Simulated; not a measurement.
TiAu:

```xyz
4
Lattice="4.6151 0.0000 0.0000 0.0000 2.9552 0.0000 0.0000 0.0000 4.9475" Properties=species:S:1:pos:R:3 pbc="T T T"
Au    3.4613    1.4776    3.3440
Au    1.1538    1.4776    1.6035
Ti    3.4613    0.0000    0.8896
Ti    1.1538    0.0000    4.0579
```

The cell is a database's computed one.

Base run:

| Quantity | Value |
| --- | --- |
| Program | unnamed code |
| Functional | PBEsol |
| Potentials or basis | built-in PAW |
| Cutoff | 420 eV |
| Density cutoff | 1680 eV |
| k mesh | 6 × 9 × 6 |
| Occupations | fermi-dirac, width 0.05 eV |
| Spin | no spin polarisation |

Its results: band gap on the k mesh none (metal or under the smearing width); pressure -5.9 GPa; largest force 0.330 eV/Å.

Q: After a change of settings the same cell gave: band gap on the k mesh none (metal or under the smearing width); pressure -6.9 GPa; largest force 0.347 eV/Å. Which change was it?
A. functional from PBEsol to r2SCAN; cutoff from 420 eV to 500 eV; density cutoff from 1680 eV to 2000 eV
B. spin from no spin polarisation to spin-orbit coupling, no magnetisation; potential files from those of the base run to others of the same set
C. functional from PBEsol to r2SCAN; cutoff from 420 eV to 500 eV; density cutoff from 1680 eV to 2000 eV; k mesh from 6 × 9 × 6 to 4 × 5 × 3
D. functional from PBEsol to LDA; k mesh from 6 × 9 × 6 to 4 × 5 × 3

A: B.

Caveats: the PAW data sets come from PBE, with cores solved anew for the run's functional, which leaves a small shift of forces and pressure.

Not every run made on this cell is shown here.

Cost: 14 timed runs behind this (inputs of 4 atoms) took 4.3 s to 4.2 min of wall time each (median 68 s), on 2 threads of various Arm Neoverse and Intel Xeon processors. Among them: LDA band structure, 9.4 s; PBEsol band structure, 11 s; r2SCAN band structure, 13 s; r2SCAN band structure with spin-orbit coupling, 81 s; PBEsol band structure with spin-orbit coupling (2 runs), 87 to 92 s each. This isn't a like-for-like benchmark. The hosts were shared, so the times are rough. The program was a development build.
